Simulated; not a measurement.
## How the vibrations of Ge change with volume

Theory: DFT PBE, scalar-relativistic, plane waves, PAW. Cutoff 420 eV, 14×14×14 k-points (Γ-centred), Fermi-Dirac smearing of 0.15 eV. No spin polarisation. Phonons by linear response, acoustic sum rule imposed.

Relaxed structure:
```cif
data_structure
_symmetry_space_group_name_H-M 'P 1'
_symmetry_Int_Tables_number 1
_cell_length_a 4.0755
_cell_length_b 4.0755
_cell_length_c 4.0755
_cell_angle_alpha 60.000
_cell_angle_beta 60.000
_cell_angle_gamma 60.000
_cell_volume 47.87
loop_
_atom_site_label
_atom_site_type_symbol
_atom_site_fract_x
_atom_site_fract_y
_atom_site_fract_z
_atom_site_occupancy
Ge1 Ge 0.50000 0.50000 0.50000 1
Ge2 Ge 0.75000 0.75000 0.75000 1
```

In a metal, frequencies depend on the k mesh and the smearing, soft modes most.

Cells at 0.98 and 1.02 times the equilibrium volume were relaxed in shape and atoms as far as symmetry leaves them free; γ = −d ln ν / d ln V, modes matched by rank.

Question: Give the optical frequencies at Γ (cm⁻¹) at the three volumes and the mode Grüneisen parameters.

Answer:
| 0.98 V | V | 1.02 V | γ | degeneracy |
| --- | --- | --- | --- | --- |
| 278 | 271 | 265 | 1.26 | 3 |

Question: What pressures hold the two strained cells, and what bulk modulus follows?

Answer: 1.24 GPa at 0.98 V and -1.10 GPa at 1.02 V, so B = −dP/d ln V ≈ 58 GPa.

The bands overlap by little, and semilocal functionals make gaps too small, so the missing gap can be the functional's error and not a sign of a true metal.

Cost: 6 runs of about 2.3 core-minutes in all, on Arm Neoverse V2 (shared hosts).